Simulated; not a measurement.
A run of the program:

The input input.yaml:

```yaml
crystal:
  lattice:
    - [2.97732247, 0.0, 0.0]
    - [0.0, 2.97732247, 0.0]
    - [0.0, 0.0, 2.97732247]
  atoms:
    - { symbol: Rh, position: [0.5, 0.5, 0.5] }
    - { symbol: Al, position: [0.0, 0.0, 0.0] }
kpoints:
  mp_grid: { grid: [9, 9, 9] }
scf:
  occupations: { method: gaussian, width: 0.02 }
hamiltonian:
  xc: pbesol
  pseudopotentials: { kind: all_electron, lapw: { basis_error: 0.001 } }
output:
  forces: true
  stress: true
  eigenvalues: true
```

Potentials or basis: all-electron LAPW, scalar-relativistic.

The run is started by

```bash
$ dft run input.yaml --threads 1 --pin off --max-ram 3072MiB --backend cpu --events-out ev --progress --plain --runs-dir out
```

Hardware: 1 thread of Arm Neoverse V1, with other jobs on the host.

How long does it take, and how much memory?

Run time: 6.6 s on 1 thread of Arm Neoverse V1 (shared host), peak memory 0.28 GiB. Counts: scf iterations 7, plane waves 251, k points 35, bands 23.
